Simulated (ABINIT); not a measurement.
Mn: single point with PBE

Mn:

```
Mn
1.0
     2.48365    0.00000    0.00000
    -1.24182    2.15090    0.00000
     0.00000    0.00000    4.02620
Mn
2
Direct
  0.33333 0.66667 0.25000
  0.66667 0.33333 0.75000
```

This isn't the form of Mn at room conditions, which is a 58-atom cubic cell.

* Program: ABINIT 10.8.3 (patched build)
* Task: single point
* Functional: PBE
* Potentials or basis: JTH PAW PBE v2.0
* Cutoff: 707 eV
* k mesh: 12 × 12 × 7
* Occupations: fermi-dirac, width 0.05 eV
* Spin: no spin polarisation
* Fine-grid cutoff: 1306.15 eV

- Pressure: 0.0 GPa
- Band gap on the k mesh: none (metal or under the smearing width)
- Valence electrons inside the program's atomic spheres: Mn 13.40 (radii [1.1176] Å)

Stress tensor (GPa, compression positive):
```
 0.03  0.00  0.00
 0.00  0.03  0.00
 0.00  0.00 -0.19
```

Levels at points of the mesh, in eV from the Fermi level:
| k point | band 11 | band 12 | band 13 | band 14 | band 15 | band 16 | band 17 | band 18 | band 19 |
| --- | --- | --- | --- | --- | --- | --- | --- | --- | --- |
| (0.00, 0.00, 0.00) | -0.97 | -0.94 | -0.94 | -0.47 | -0.47 | 0.07 | 0.07 | 0.67 | 1.62 |
| (0.50, 0.00, 0.00) | -3.68 | -1.36 | -1.14 | -0.93 | -0.42 | 1.84 | 1.97 | 2.05 | 3.58 |

Wall time 43 s on 1 thread of Arm Neoverse V1, on a shared host, peak memory 0.14 GiB.

Caveat: the run has no spin polarisation. Spin polarisation is off, so any magnetic state and its effect on volume and gap are missing.
